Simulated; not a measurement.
Crystal: LaBi.

```
CELL_PARAMETERS angstrom
0.00000 3.28250 3.28250
3.28250 0.00000 3.28250
3.28250 3.28250 0.00000
ATOMIC_POSITIONS crystal
Bi 0.50000 0.50000 0.50000
La 0.00000 0.00000 0.00000
```

Base run:

| Property | Result |
| --- | --- |
| Program | unnamed code |
| Functional | HF |
| Potentials or basis | built-in PAW |
| Cutoff | 420 eV (not typed: the program's choice for these potentials) |
| k mesh | 4 × 4 × 4 |
| Occupations | fermi-dirac, width 0.05 eV |
| Spin | no spin polarisation |

Its results: pressure 9.4 GPa.

Problem. After a change of settings the same cell gave: pressure 0.0 GPa. Which change was it?
A. functional from HF to r2SCAN50; cutoff from 420 eV (not typed: the program's choice for these potentials) to 500 eV (not typed: the program's choice for these potentials)
B. functional from HF to PBEsol0
C. functional from HF to HSE06

Solution. B.

Caveats: some runs use coarse meshes; the magnetic or orbital state may not be the lowest; the PAW data sets come from PBE, with cores solved anew for the run's functional, which leaves a small shift of forces and pressure; the thresholds are loose for stress.

Wall-clock times with 2 atoms in the input: PBEsol0 single point, 14 s; HF single point, 36 s; r2SCAN50 single point, 56 s; HSE06 band structure, 3.2 min. They ran on 2 threads of Arm Neoverse V1 or Arm Neoverse V2. The times give a sense of scale, and aren't a controlled comparison. The hosts were shared with other jobs. The program was a development build.
